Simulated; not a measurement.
Cd2SeS under changes of volume

One of the cells (28.023 Å³/atom); the others are scaled copies at fixed shape and fractional positions:

```
CELL_PARAMETERS angstrom
4.29765 0.00000 0.00000
-2.14883 3.72188 0.00000
0.00000 0.00000 7.00787
ATOMIC_POSITIONS crystal
Cd 0.33333 0.66667 0.00964
Cd 0.00000 0.00000 0.49023
Se 0.33333 0.66667 0.62575
S 0.00000 0.00000 0.12238
```

The cell comes from a database or a generator and needn't be the stable form of this composition.

* Program: an electronic-structure code
* Functional: r2SCAN
* Potentials or basis: all-electron LAPW, scalar-relativistic
* Cutoff: 246 eV (chosen from the basis error)
* Basis error allowed: 0.002 eV/atom
* k mesh: 7 × 7 × 4
* Occupations: fermi-dirac, width 0.05 eV
* Spin: no spin polarisation

```tsv
volume (Å³/atom)	energy over the lowest point (meV/atom)	pressure (GPa)	gap on the mesh (eV)	largest force (eV/Å)
26.342	3.56	1.7	1.30	0.062
26.902	0.00	0.4	1.25	0.043
27.463	0.63	-0.7	1.20	0.034
28.023	?	?	?	?
28.584	12.69	-2.6	1.11	0.020
29.144	23.37	-3.4	1.06	0.021
29.705	36.72	-4.2	1.01	0.033
```

**Question.** What does the run at 28.023 Å³/atom give?

**Answer.** Energy over the lowest point 4.98 meV/atom; pressure -1.7 GPa; gap on the mesh 1.15 eV; largest force 0.025 eV/Å.

Worked out: A Birch-Murnaghan fit of order 3 (a polynomial in V^(-2/3)) to the other rows has its minimum at 27.09 Å³/atom with B0 = V·E''(V) = 56 GPa and B' = 4.5 at fixed shape and positions, which overstates the stiffness. It gives 4.99 meV/atom at 28.023 Å³/atom, against the run's 4.98, and -dE/dV = -1.7 GPa, against -1.7. A straight line through the other rows of the gap, of slope -2.39 eV per unit of ln V (its deformation potential), gives 1.15 eV, against the run's 1.15.

Energies are extrapolated to zero smearing.

Spin-orbit coupling on Cd, Se is left out.

Timing: 7 timed runs behind this (r2SCAN single point; inputs of 4 atoms) took 43 to 47 s of wall time each (median 45 s), on 2 threads of Arm Neoverse V1. Launch command: `dft run input.yaml --threads 2 --pin off --max-ram 8192MiB --backend cpu --events-out ev --progress --plain --runs-dir out`. The hosts were shared, so the times are rough. The program was a development build.
